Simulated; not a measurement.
The system is LaNiC2.

```
CELL_PARAMETERS angstrom
3.99680 0.00000 0.00000
0.00000 2.26940 3.05973
0.00000 -2.26940 3.05973
ATOMIC_POSITIONS crystal
La 0.00000 0.00054 0.00054
Ni 0.50000 0.61158 0.61158
C 0.50000 0.15180 0.45108
C 0.50000 0.45108 0.15180
```

The cell is a database's computed one.

| Item | Value |
| --- | --- |
| Program | unnamed code |
| Task | relaxation of cell and atoms |
| Functional | BLYP |
| Potentials or basis | built-in PAW |
| Cutoff | 420 eV (not typed: the program's choice for these potentials) |
| k mesh | 7 × 7 × 7 |
| Occupations | fermi-dirac, width 0.05 eV |
| Spin | collinear spin, ferromagnetic start |
| Starting moments | [0.0, 1.0, 0.0, 0.0] μB |

At the start: volume 13.88 Å³/atom.

How do energy, volume and symmetry change on relaxing?

It ends after 11 steps and the volume is 14.74 Å³/atom (+6.2 %); space group Amm2 (No. 38, to 0.05 Å); moment 0.00 μB per cell.

The path:
| step | energy change (eV) | largest force (eV/Å) | volume (Å³) |
| --- | --- | --- | --- |
| 1 | 0.0000 | 0.2623 | 55.51 |
| 2 | -0.0470 | 0.3909 | 59.58 |
| 3 | -0.0703 | 0.2703 | 58.66 |
| 4 | -0.0726 | 0.5303 | 58.94 |
| 5 | -0.0778 | 0.0213 | 58.87 |
| 6 | -0.0779 | 0.0163 | 58.87 |
| 7 | -0.0779 | 0.0027 | 58.87 |
| 8 | -0.0841 | 0.0017 | 58.87 |
| 9 | -0.0840 | 0.0025 | 58.96 |
| 10 | -0.0840 | 0.0004 | 58.94 |
| 11 | -0.0841 | 0.0004 | 58.94 |

Final structure:
```yaml
crystal:
  lattice:
    - [4.07378, 0.00000, 0.00000]
    - [0.00000, 2.30630, 3.13681]
    - [0.00000, -2.30630, 3.13681]
  atoms:
    - { symbol: La, position: [0.00000, 0.99792, 0.99792] }
    - { symbol: Ni, position: [0.50000, 0.61443, 0.61443] }
    - { symbol: C, position: [0.50000, 0.15500, 0.44765] }
    - { symbol: C, position: [0.50000, 0.44765, 0.15500] }
```

Caveat: the plane-wave basis is chosen anew once the cell has moved, so the energies of steps on either side of that aren't comparable; the PAW data sets come from PBE, with cores solved anew for the run's functional, which leaves a small shift of forces and pressure; the starting moments weren't kept.

Cost: the BLYP cell relaxation behind this (4 atoms in its input) took 2.4 min (wall time) on 2 threads of Arm Neoverse V2, with a peak memory of 0.51 GiB. Launch command: `dft run input.yaml --threads 2 --pin off --max-ram 5120MiB --backend cpu --events-out ev --progress --plain --runs-dir out`. The host was shared, and the program was a development build.
